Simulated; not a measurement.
**LiGaGe, a database entry at a rescaled volume**

```
Ga Ge Li
1.0
     4.21554    0.00000    0.00000
    -2.10777    3.65077    0.00000
     0.00000    0.00000    6.84887
Ga Ge Li
2 2 2
Direct
  0.33330 0.66670 0.05900
  0.66660 0.33330 0.55900
  0.33330 0.66670 0.44400
  0.66660 0.33330 0.94400
  0.00000 0.00000 0.24700
  0.00000 0.00000 0.74700
```

Level: LDA, spin-orbit coupling; 420 eV; 9×9×5 Γ-centred mesh; fermi-dirac occupations (width 0.1 eV); the program, fixed geometry.

The state carries no moments; the state need not be the lowest.

(1) Which atom feels the largest force, and which way?

(2) Metal or insulator?

(3) Is the cell too large or too small?

(4) How is the charge shared?

Origin: a database entry at a rescaled volume.

## Answers

(1) The largest is on Li5 (and as large on other atoms): 0.06 eV/Å, components (0.00, 0.00, 0.06). It makes 118° with the line to a nearest neighbour, Ga1 at 2.75 Å.

(2) It is a metal on this mesh, though the bands barely overlap, with about 0.61 states/eV a cell as the mean within 0.25 eV of the Fermi level, mostly Ge p (38 %), Ga p (22 %) and Ga s (14 %).

(3) The pressure is -4.0 GPa (compression positive), so with the atoms held at these fractions the cell would first shrink.

(4) Bader charges in e: Li +0.85, Ga -0.10, Ge -0.75. In the mean Li gives up most and Ge takes most.

Cost: the run behind this (6 atoms in its input) needed 2.3 min of wall time on 2 threads (processor not recorded). The program was a development build.
